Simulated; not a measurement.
**Two runs on CsICl2**

The geometry is COD entry 2106471, unchecked; take it as a test cell. The listed cell was then made from it by scaling, straining or moving an atom.

First run: DFT, PBE, PAW with the program's default frozen-core files, scalar-relativistic.

Command: `dft run input.yaml --threads 1 --pin off --max-ram 3072MiB --backend cpu --events-out ev --progress --plain --runs-dir out` The run took about 12 s on 1 thread of a shared machine.

```yaml
crystal:
  lattice:
    - [3.0984595915, 1.7888964792, 3.987563849]
    - [-3.0984595915, 1.7888964792, 3.987563849]
    - [0.0, -3.5777929585, 3.987563849]
  atoms:
    - { symbol: Cs, position: [0.0, 0.0, 0.0] }
    - { symbol: I, position: [0.5, 0.5, 0.5] }
    - { symbol: Cl, position: [0.2913, 0.2913, 0.2913] }
    - { symbol: Cl, position: [0.7087, 0.7087, 0.7087] }
kpoints:
  mp_grid: { grid: [5, 5, 5] }
scf:
  occupations: { method: fermi_dirac, width: 0.02 }
hamiltonian:
  xc: pbe
  pseudopotentials: { kind: paw }
output:
  forces: true
  stress: true
  efg: { contact_densities: true }
  write_density: true
  write_potential: true
  elf: true
  volumetric_format: npy
relax:
  f_tol: 0.005
  max_steps: 80
  cell: {}
```

Result: converged; relaxed volume 39.083 Å³/atom; 35 SCF iterations in all.

Spin–orbit coupling is left out, though it moves levels of the heavy atoms by tenths of an eV or more.

A second run of a changed input logged this at its end:

```
Error: invalid value for `scf.mixing.beta`: must be finite and in (0, 1]; got 1.5
```

Task: What was wrong with the input?

Result: Mixing far too strong, by this change (others could give a like log):
```diff
@@ -13,4 +13,6 @@
 scf:
   occupations: { method: fermi_dirac, width: 0.02 }
+  mixing: { algorithm: broyden, beta: 1.5, ndim: 1, preconditioner: none }
+  max_iter: 100
 hamiltonian:
   xc: pbe
@@ -20,8 +22,4 @@
   stress: true
   efg: { contact_densities: true }
-  write_density: true
-  write_potential: true
-  elf: true
-  volumetric_format: npy
 relax:
   f_tol: 0.005
```
